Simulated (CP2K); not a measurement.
# AlIr under changes of volume

One of the cells (13.427 Å³/atom); the others are scaled copies at fixed shape and fractional positions:

```
Ir Al
1.0
     2.99455    0.00000    0.00000
     0.00000    2.99455    0.00000
     0.00000    0.00000    2.99455
Ir Al
1 1
Direct
  0.50000 0.50000 0.50000
  0.00000 0.00000 0.00000
```

The cell comes from a database or a generator and needn't be the stable form of this composition.

- Program: CP2K 2026.2
- Functional: LDA
- Potentials or basis: GTH_POTENTIALS Ir GTH-PADE-q17, Al GTH-PADE-q3; TZVP-MOLOPT-PBE-GTH basis
- Density cutoff: 6123 eV
- k mesh: 9 × 9 × 9
- Occupations: fermi-dirac, width 0.05 eV
- Spin: no spin polarisation

```csv
volume (Å³/atom),energy over the lowest point (meV/atom),pressure (GPa)
12.621,0.00,-3.1
12.890,?,?
13.158,25.84,-12.1
13.427,49.47,-16.0
13.695,79.45,-19.7
13.964,115.25,-22.9
14.232,156.31,-25.9
```

Problem. What does the run at 12.890 Å³/atom give?

Solution. Energy over the lowest point 9.13 meV/atom; pressure -7.8 GPa.

Worked out: A Birch-Murnaghan fit of order 3 (a polynomial in V^(-2/3)) to the other rows has its minimum at 12.46 Å³/atom, just outside them, with B0 = V·E''(V) = 241 GPa and B' = 3.1. It gives 9.16 meV/atom at 12.890 Å³/atom, against the run's 9.13, and -dE/dV = -7.8 GPa, against -7.8.

Energies are extrapolated to zero smearing.

Caveats: the basis of atomic orbitals isn't converged, which shifts pressures, moduli and gaps.

Timing: 7 timed runs behind this (LDA single point; inputs of 2 atoms) took 57 to 80 s of wall time each (median 67 s), on one thread of Arm Neoverse V2. Launch command: `OMP_NUM_THREADS=1 cp2k.psmp -i alir_eos.inp -o alir_eos.out`. The hosts were shared with other jobs, which can slow a run.
